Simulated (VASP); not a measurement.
# MoSe₂, optical spectrum of independent particles: which settings are enough?

MoSe₂, P6_3/mmc (no. 194), 6 atoms in the cell. PBE, independent-particle dielectric function; PAW potentials Mo_sv_GW, Se_GW (PBE set). VASP 6.6.1.

Wanted: ε at zero frequency, electronic within 1 %; spectrum (imaginary part of ε) within 10 %.

POSCAR:
```
MoSe2
1.0
    3.2880000000      0.0000000000      0.0000000000
   -1.6440000000      2.8474915276      0.0000000000
    0.0000000000      0.0000000000     12.9000000000
Mo Se
2 4
Direct
    0.6666666667      0.3333333333      0.7500000000
    0.3333333333      0.6666666667      0.2500000000
    0.6666666667      0.3333333333      0.3750000000
    0.3333333333      0.6666666667      0.8750000000
    0.6666666667      0.3333333333      0.1250000000
    0.3333333333      0.6666666667      0.6250000000
```

The series start from Bands in all (NBANDS): 56; Plane-wave cutoff (eV): 360; Energy points: 2000; k mesh: 9 × 9 × 2; Precision mode: Accurate; Electronic algorithm: Normal. Each series keeps the choices made before it, and each single choice may use up half of a tolerance. Times cover all steps of a run.

## Bands in all (NBANDS)

| Bands in all (NBANDS) | ε at zero frequency, electronic | Spectrum (imaginary part of ε), largest deviation against the largest value | Time (s) |
|---|---|---|---|
| 35 | 13.64 | 28 % | 26 |
| 44 | 14.78 | 1.2 % | 27 |
| 56 | 15.02 | 1.1 % | 29 |
| 74 | 15.07 | 0.77 % | 31 |
| 98 | 15.09 | 0.59 % | 36 |
| 146 (reference) | 15.1 | 0 % | 46 |

Chosen: 74, the loosest value from which every tighter one stays within half of the tolerance.

## Plane-wave cutoff (eV)

| Plane-wave cutoff (eV) | ε at zero frequency, electronic | Spectrum (imaginary part of ε), largest deviation against the largest value | Time (s) |
|---|---|---|---|
| 200 | 14.3 | 26 % | 16 |
| 240 | 14.76 | 8.5 % | 21 |
| 290 | 14.92 | 5.4 % | 24 |
| 360 | 15.07 | 0.4 % | 31 |
| 440 (reference) | 15.07 | 0 % | 42 |

Chosen: 360.

## Energy points

| Energy points | ε at zero frequency, electronic | Spectrum (imaginary part of ε), largest deviation against the largest value | Time (s) |
|---|---|---|---|
| default | 15.07 | 34 % | 29 |
| 2000 | 15.07 | 0.17 % | 31 |
| 4000 (reference) | 15.07 | 0 % | 32 |

Chosen: 2000.

## k mesh

| k mesh | ε at zero frequency, electronic | Spectrum (imaginary part of ε), largest deviation against the largest value | Time (s) |
|---|---|---|---|
| 4 × 4 × 1 | 13.36 | 43 % | 22 |
| 5 × 5 × 2 | 14.92 | 60 % | 26 |
| 7 × 7 × 2 | 14.8 | 30 % | 26 |
| 9 × 9 × 2 | 15.07 | 18 % | 31 |
| 12 × 12 × 3 | 14.97 | 7.9 % | 35 |
| 15 × 15 × 4 | 14.96 | 4.7 % | 56 |
| 19 × 19 × 5 (reference) | 14.96 | 0 % | 71 |

Chosen: 15 × 15 × 4.

## Precision mode

| Precision mode | ε at zero frequency, electronic | Spectrum (imaginary part of ε), largest deviation against the largest value | Time (s) |
|---|---|---|---|
| Accurate | 14.96 | 0 % | 56 |
| Normal | 14.96 | 0.016 % | 36 |
| Single | 14.96 | 0.01 % | 52 |

Chosen: Normal, the fastest of those that stay within half of the tolerance.

## Electronic algorithm

| Electronic algorithm | ε at zero frequency, electronic | Spectrum (imaginary part of ε), largest deviation against the largest value | Time (s) |
|---|---|---|---|
| Normal | 14.96 | 0 % | 36 |
| Fast | 14.96 | 0.18 % | 37 |

Chosen: Normal; no other choice that stays within half of the tolerance saves 30 % of the time.

## All choices together

| Input | ε at zero frequency, electronic | Spectrum (imaginary part of ε), largest deviation against the largest value | Time (s) |
|---|---|---|---|
| bands, energy points, smearing and complex shift left to the defaults, ground-state mesh (naive) | 11.22 | 32 % | 26 |
| chosen settings | 14.96 | 4.7 % | 36 |
| reference settings throughout | 14.99 | 0 % | 196 |

The tolerance is met.

## The input

INCAR.step1:
```
SYSTEM = MoSe2
EDIFF = 1E-7 ; ENCUT = 360
GGA = PE ; ISMEAR = 0
KPAR = 4 ; LASPH = .True.
LCHARG = .True. ; LWAVE = .False.
PREC = Normal ; SIGMA = 0.02
```

INCAR.step2:
```
SYSTEM = MoSe2
ALGO = Normal ; CSHIFT = 0.1
EDIFF = 1E-6 ; ENCUT = 360
GGA = PE ; ICHARG = 11
ISMEAR = 0 ; KPAR = 4
LASPH = .True. ; LCHARG = .False.
LOPTICS = .True. ; LWAVE = .False.
NBANDS = 74 ; NEDOS = 2000
PREC = Normal ; SIGMA = 0.05
```

KPOINTS.step1:
```
k-points
0
Gamma
  9 9 2
```

KPOINTS.step2:
```
Automatic mesh
0
Gamma
  15 15 4
  0 0 0
```

Commands (each step's output is kept before the next begins):
```
cat potpaw_PBE.64/Mo_sv_GW/POTCAR potpaw_PBE.64/Se_GW/POTCAR > POTCAR
cp INCAR.step1 INCAR
cp KPOINTS.step1 KPOINTS
mpirun -np 4 vasp_std > vasp.out
cp INCAR.step2 INCAR
cp KPOINTS.step2 KPOINTS
mpirun -np 4 vasp_std > vasp.out
```

Limits: The pull between electron and hole is left out; the onset follows the functional's gap, which semilocal functionals usually make too small; ε and the spectrum are means over the tensor's diagonal, which can differ by direction here; spectra are compared up to 12 eV.

The chosen input took VASP 6.6.1 36 s on 4 cores (Intel Xeon 6975P-C (Granite Rapids)), a shared host.

## An input that fails: CSHIFT 1.5

It runs to its end, but against the unchanged starting input it is off by 16 % in the ε at zero frequency, electronic, 60 % in the spectrum (imaginary part of ε).

Changes against the starting input:
```
(step 2)
- CSHIFT = 0.1
+ CSHIFT = 1.5
```
